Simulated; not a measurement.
**LiTiTe2 under changes of volume**

One of the cells (23.854 Å³/atom); the others are scaled copies at fixed shape and fractional positions:

```
Te Ti Li
1.0
     4.00215    0.00000    0.00000
    -2.00107    3.46596    0.00000
     0.00000    0.00000    6.87855
Te Ti Li
2 1 1
Direct
  0.66667 0.33333 0.76136
  0.33333 0.66667 0.23864
  0.00000 0.00000 0.00000
  0.00000 0.00000 0.50000
```

The cell comes from a database or a generator and needn't be the stable form of this composition.

| Property | Result |
| --- | --- |
| Program | unnamed code |
| Functional | LDA |
| Potentials or basis | all-electron LAPW, scalar-relativistic |
| Cutoff | 230 eV (chosen from the basis error) |
| Basis error allowed | 0.001 eV/atom |
| k mesh | 8 × 8 × 4 |
| Occupations | fermi-dirac, width 0.05 eV |
| Spin | no spin polarisation |
| Hubbard terms | Ti d U = 6 eV |

```tsv
volume (Å³/atom)	energy over the lowest point (meV/atom)	pressure (GPa)	largest force (eV/Å)
22.422	0.00	-0.3	0.043
22.899	2.78	-1.4	0.159
23.376	?	?	?
23.854	16.75	-3.1	0.353
24.331	27.14	-3.8	0.432
24.808	39.33	-4.4	0.500
25.285	53.02	-4.8	0.555
```

Q: What does the run at 23.376 Å³/atom give?

A: Energy over the lowest point 8.50 meV/atom; pressure -2.3 GPa; largest force 0.262 eV/Å.

Worked out: A Birch-Murnaghan fit of order 3 (a polynomial in V^(-2/3)) to the other rows has its minimum at 22.27 Å³/atom, just outside them, with B0 = V·E''(V) = 57 GPa and B' = 6.3 at fixed shape and positions, which overstates the stiffness. It gives 8.50 meV/atom at 23.376 Å³/atom, against the run's 8.50, and -dE/dV = -2.4 GPa, against -2.3.

Energies are extrapolated to zero smearing.

Caveats: U is the effective U less J, on atomic orbitals that reach past the spheres; U without spin polarisation on a metal has little footing; the U is typed as a test and isn't derived for this compound.

Cost: 7 timed runs behind this (LDA+U single point; inputs of 4 atoms) needed 89 s to 2.3 min of wall time each (median 1.8 min), on 2 threads of AMD EPYC (Zen 3). Launch command: `dft run input.yaml --threads 2 --pin off --max-ram 6144MiB --backend cpu --events-out ev --progress --plain --runs-dir out`. The hosts were shared, so the times are rough. The program was a development build.
